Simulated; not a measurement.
Input and command of a calculation (plane waves; scalar-relativistic PAW potentials unless the input names others):

```yaml
crystal:
  lattice:
    - [2.6192227735, 0.0, 0.0]
    - [-1.3096113867, 2.26831346, 0.0]
    - [0.0, 0.0, 12.2444397333]
  atoms:
    - { symbol: Ni, position: [0.0, 0.0, 0.0] }
    - { symbol: Ni, position: [0.0, 0.0, 0.5] }
    - { symbol: O, position: [0.6666666667, 0.3333333333, 0.0860929541] }
    - { symbol: O, position: [0.6666666667, 0.3333333333, 0.4139070459] }
    - { symbol: O, position: [0.3333333333, 0.6666666667, 0.9139070459] }
    - { symbol: O, position: [0.3333333333, 0.6666666667, 0.5860929541] }
kpoints:
  mp_grid: { grid: [12, 12, 4] }
hamiltonian:
  xc: pbe
scf:
  occupations: { method: gaussian, width: 0.05 }
  convergence: { dr2_threshold: 1.0e-11 }
output:
  forces: true
  eigenvalues: true
  stress: true
```

```bash
dft run input.yaml --threads 1 --pin off --max-ram 2560MiB --backend cpu --events-out ev --progress --plain --runs-dir out
```

Abridged log:
```
Pseudopotentials: kind: paw
Pseudopotential: Ni, paw, valence charge 18, recommended cutoff 420 eV (normal)
Pseudopotential: O, paw, valence charge 6, recommended cutoff 420 eV (normal)
Functional definition: PBE
Crystal: 6 atoms, lattice volume = 72.747 Å³
Basis set: ecut = 420 eV, 1463 PW (Γ), exchange–correlation on 36×36×180 points (8 copies of the dense FFT grid, shifted against one another)
Bands: 36, of which v1, the nominal top of the filled ones, is band 30 counted from 1 (29 counted from 0)
Symmetry: 24 space group operations
Space group: P63/mmc (ITA 194), of the structure as read, at distance tolerance 4.2e-5 Å
k-points: 57 of 576
Initial density: superposition of atomic densities (neutral atoms: chi_scale 0, normalization atom), corrected by the library's trained network
Initial wavefunctions: pseudopotential atomic-orbital guess
Functional: x = pbe(κ = 0.804, μ = 0.21951497), c = pbe(β = 0.06672455)
SCF iter   1: F=—  HF=-13942.629697 eV  |F-HF|=—  |Δ(HF+E_count)|=         —  Δρ=9.69e-3  dr2=2.90e-2  ethr=1.77e-3  ⟨swp⟩=7.4  Hψ=8742  notcnv=0
SCF iter   2: F=—  HF=-13942.654752 eV  |F-HF|=—  |Δ(HF+E_count)|=   2.51e-2  Δρ=1.91e-2  dr2=2.16e-1  ethr=4.83e-5  ⟨swp⟩=2.7  Hψ=4746  notcnv=0  defer=114
SCF iter   3: F=—  HF=-13942.634794 eV  |F-HF|=—  |Δ(HF+E_count)|=   2.00e-2  Δρ=8.66e-3  dr2=3.51e-2  ethr=4.83e-5  ⟨swp⟩=2.5  Hψ=4202  notcnv=0  defer=114
SCF iter   4: F=—  HF=-13942.631051 eV  |F-HF|=—  |Δ(HF+E_count)|=   3.74e-3  Δρ=2.40e-3  dr2=2.31e-3  ethr=4.83e-5  ⟨swp⟩=2.0  Hψ=2558  notcnv=0  defer=114
SCF iter   5: F=—  HF=-13942.630914 eV  |F-HF|=—  |Δ(HF+E_count)|=   1.38e-4  Δρ=3.06e-4  dr2=2.01e-5  ethr=3.85e-6  ⟨swp⟩=2.0  Hψ=2372  notcnv=0  defer=114
SCF iter   6: F=—  HF=-13942.631017 eV  |F-HF|=—  |Δ(HF+E_count)|=   1.03e-4  Δρ=7.72e-5  dr2=2.45e-6  ethr=3.35e-8  ⟨swp⟩=2.8  Hψ=3784  notcnv=0  defer=114
SCF iter   7: F=—  HF=-13942.631017 eV  |F-HF|=—  |Δ(HF+E_count)|=   1.55e-7  Δρ=1.20e-5  dr2=4.32e-8  ethr=4.08e-9  ⟨swp⟩=2.4  Hψ=2940  notcnv=0  defer=114
SCF iter   8: F=—  HF=-13942.631017 eV  |F-HF|=—  |Δ(HF+E_count)|=   1.05e-8  Δρ=4.83e-6  dr2=8.44e-9  ethr=7.20e-11  ⟨swp⟩=2.6  Hψ=3823  notcnv=0  defer=114
SCF iter   9: F=—  HF=-13942.631017 eV  |F-HF|=—  |Δ(HF+E_count)|=   3.60e-9  Δρ=1.33e-6  dr2=1.58e-9  ethr=1.41e-11  ⟨swp⟩=2.8  Hψ=4084  notcnv=0  defer=114
SCF iter  10: F=—  HF=-13942.631017 eV  |F-HF|=—  |Δ(HF+E_count)|=  4.27e-10  Δρ=3.15e-7  dr2=3.16e-11  ethr=2.63e-12  ⟨swp⟩=2.1  Hψ=3017  notcnv=0  defer=114
SCF iter  11: F=-13942.631017 eV  HF=-13942.631017 eV  |F-HF|=1.82e-12  |Δ(HF+E_count)|=  7.28e-12  Δρ=4.85e-8  dr2=1.01e-12  ethr=1.00e-12  ⟨swp⟩=13.0  Hψ=12259  notcnv=0
SCF 1 converged in 11 iterations: F = -13942.631017 eV  dr2 = 1.01e-12
SCF converged after 11 iterations
Free energy (F): -13942.631017 eV
Harris-Foulkes:  -13942.631017 eV  (|F-HF|=1.82e-12)
Internal energy: -13942.631017 eV  (E = F + TS)
E sigma→0 (E₀):  -13942.631017 eV
Fermi energy:    5.504172 eV
--- Forces (eV/Å), atoms counted from 1 ---
  atom   1  Ni     0.00000000     0.00000000     0.00000000
  atom   2  Ni     0.00000000     0.00000000     0.00000000
  atom   3  O      0.00000000     0.00000000    -0.31965235
  atom   4  O      0.00000000     0.00000000     0.31965235
  atom   5  O      0.00000000     0.00000000     0.31965235
  atom   6  O      0.00000000     0.00000000    -0.31965235
--- Stress (GPa, compression-positive) ---
       24.980812       0.000000       0.000000
        0.000000      24.980812       0.000000
        0.000000       0.000000      -3.030160
  P = ⅓ Tr σ = 15.6438 GPa (156.438 kbar)
```

Apart from outputs and empty bands, the input differs from a reference run on usual settings in hamiltonian.xc: "pbesol" → "pbe"; scf.convergence.dr2_threshold: not typed → 1e-11; basis.ecutwfc: 420 → not typed. The reference, at the same geometry (not necessarily relaxed), gave pressure 9.12 GPa, largest force 0.812 eV/Å, gap on the mesh 1.50 eV. This run converged in 11 SCF iterations (reference: 7) with a total energy on another zero, pressure 15.64 GPa, largest force 0.320 eV/Å, gap on the mesh 1.56 eV.

The run took 25 s on 1 thread of Intel(R) Xeon(R) Processor @ 2.50GHz (Skylake/Cascade Lake), on a shared host, peak memory 0.42 GiB.